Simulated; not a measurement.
Theory: DFT PBE, scalar-relativistic, plane waves, PAW. Settings: cutoff 420 eV, Γ-centred meshes spaced at most about 0.3 Å⁻¹, and about 0.25 Å⁻¹ or finer for metals (2π included), Gaussian smearing. No spin polarisation.

Each guess is relaxed in cell and atoms at zero pressure, on a coarse mesh first where it starts far from rest and then on a converged one. The steps can't lower the symmetry of the start, but it can rise. Energies are static (0 K, no zero-point motion).

Two unrelaxed guesses for InGa₂N₃:

A.

```xyz
6
Lattice="-1.7659 1.7659 7.4923 1.7659 -1.7659 7.4923 1.7659 1.7659 -7.4923" Properties=species:S:1:pos:R:3 pbc="T T T"
In    0.0000    0.0000    0.0000
Ga    0.0000    0.0000    9.9898
Ga    0.0000    0.0000    4.9948
N     1.7659    0.0000    3.7461
N     0.0000    1.7659    6.2436
N     0.0000    1.7660    1.2487
```

B.

```xyz
6
Lattice="2.6410 1.5248 4.4555 -2.6410 1.5248 4.4555 0.0000 -3.0496 4.4555" Properties=species:S:1:pos:R:3 pbc="T T T"
In    0.0000    0.0000    0.0000
Ga    0.0000    0.0000    4.5653
Ga    0.0000    0.0000    8.8011
N     0.0000   -1.5248    2.2277
N     1.3205    0.7624    2.2277
N    -1.3205    0.7624    2.2277
```

Question: Which guess leads to the lower structure, and by how much?

Answer: A ends lower, by 1.17 eV/atom. A: I-4m2 at 15.6 Å³/atom → I-4m2 at 13.1 Å³/atom; B: R-3m at 17.9 Å³/atom → R-3m at 16.2 Å³/atom. Counting N atoms around Ga and In (those within 1.25 times the shortest such distance or 1.15 times the sum of covalent radii, 1.27 where that leaves under three), the end of A has In 4, Ga 4 and the end of B has In 6, Ga 3. End of A. Conventional cell: a = 3.321 Å, c = 14.241 Å. In has 4 N at 2.16 Å; Ga is surrounded by 4 N at 1.98–1.99 Å; N on a site of symmetry -4m2 has 4 Ga at 1.99 Å; 1 more site not described. End of B. Conventional cell: a = 5.887 Å, c = 9.727 Å. In is surrounded by 6 N at 2.35 Å and 2 Ga at 2.60 Å; around Ga lie 3 N at 1.96 Å and 1 In at 2.60 Å; N is surrounded by 2 Ga at 1.96 Å and 2 In at 2.35 Å.

Ends held by symmetry can be saddle points. Neither end is the lowest form computed: that has In and Ga ordered on wurtzite sites, space group Cmc2_1 (No. 36), is reached from a Materials Project cell and lies 35 meV/atom below the better end. Some structure types and database cells were kept out of the candidates from the start, so a known form may be missing.
